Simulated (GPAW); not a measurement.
## HgTe (Coloradoite) in GPAW: the effect of dispersion

The system is HgTe (Coloradoite).

```xyz
2
Lattice="0.0000 3.2145 3.2145 3.2145 0.0000 3.2145 3.2145 3.2145 0.0000" Properties=species:S:1:pos:R:3 pbc="T T T"
Hg    0.0000    0.0000    0.0000
Te    4.8217    4.8217    4.8217
```

Alike in all runs:

- Program: GPAW 26.7.0
- Task: relaxation of cell and atoms
- Functional: PBEsol
- Potentials or basis: PAW data sets generated in the run's folder for this functional
- Cutoff: 600 eV
- Basis: pw
- k mesh: 7 × 7 × 7
- Occupations: fermi-dirac, width 0.05 eV
- Spin: no spin polarisation

Each run relaxes the cell or the atoms first.

Question: One run gave: relaxed volume 34.42 Å³/atom. Which dispersion did it use?
A. D3
B. D4
C. none
D. D3(BJ)
E. D3(BJ)-ATM

Answer: C.

```csv
dispersion,relaxed volume (Å³/atom)
none,34.42
D3,33.33
D3(BJ),33.22
D3(BJ)-ATM,33.36
D4,33.68
```

Caveats: the real-space grid changes only in steps as the cell moves; pairwise dispersion overbinds metals, which lowers pressure and volume (some runs); the relaxation stopped at its first step, so nothing moved (some runs).

Run times: 5 timed runs behind this (inputs of 2 atoms) needed 62 s to 4.8 min of wall time each (median 2.4 min), on one thread of Intel Xeon at 2.5 GHz (Skylake/Cascade Lake). The hosts were shared, so the times are rough.
